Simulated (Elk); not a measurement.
**Doping NbPd$_{3}$ through the nuclear charge of Pd**

The nuclei carry fractional charges, and the cell as many electrons: an alchemical model of alloying.

The cell is held:

```
cell (Å)
  -1.9350 1.9350 3.9800
  1.9350 -1.9350 3.9800
  1.9350 1.9350 -3.9800
atom  nuclear charge  fractional position
  1  41.00  0.0000 0.0000 0.0000
  2  46.00  0.7500 0.2500 0.5000
  3  46.00  0.2500 0.7500 0.5000
  4  46.00  0.5000 0.5000 0.0000
```

The cell is entry 1522416 of the Crystallography Open Database, unrelaxed.

Level of theory: DFT with PBEsol, scalar-relativistic, in Elk 11.2.3 (with local patches); a Γ-centred 10×10×10 k mesh, Fermi–Dirac smearing of 0.054 eV, R·Kmax = 7.5, lmax = 8, sphere radii Nb 2.45, Pd 2.45 bohr, no spin polarisation. all-electron APW+lo with Dirac cores.

Elk's basis wasn't converged run by run.

Atoms 2, 3, 4 change charge, and the electrons follow. A fractional atom takes the basis of the next heavier element. The Nb 3d5/2 level counts as depth below the Fermi level (valence top where gapped). 

```csv
charges,gap (eV),"N(EF), interpolated DOS (states/eV/atom)","sphere electrons − Z, atom 2",interstitial electrons,Nb 3d5/2 (eV)
46.00 (Pd),0.00,0.49,-1.153,5.733,192.64
46.05 (Pd–Ag),0.00,0.50,?,5.719,192.66
46.30 (Pd–Ag),0.00,0.71,-1.138,5.662,192.66
46.40 (Pd–Ag),0.00,0.81,-1.135,5.640,192.59
host + 1.20 e on a uniform background,0.00,0.71,-0.965,6.092,192.42
```

Question: Fill in "sphere electrons − Z, atom 2" for the row "46.05 (Pd–Ag)".

Answer: -1.150.

Question: One more run of the series gave gap (eV) = 0.00, N(EF), interpolated DOS (states/eV/atom) = 0.60, sphere electrons − Z, atom 2 = -1.142, interstitial electrons = 5.683, Nb 3d5/2 (eV) = 192.67. Which charges did it have?

Answer: 46.20 (Pd–Ag). This is the case that was computed; others weren't tested.

Question: Test the rigid-band picture on the row 46.05 (Pd–Ag).

Answer: It adds 0.15 electrons a cell. With a mean N(EF) of 1.97 states/eV a cell, rigid bands would move the Fermi level by +0.08 eV. The Nb 3d5/2 level deepens by +0.02 eV. The two needn't agree, since the added charge also shifts the potential at the watched atom.

Timing: 6 timed runs behind this (inputs of 4 atoms) needed 3.2 to 3.6 min of wall time each (median 3.4 min), on one thread of Arm Neoverse N1. Launch command: `OMP_NUM_THREADS=1 elk`. The machines were shared with other jobs.
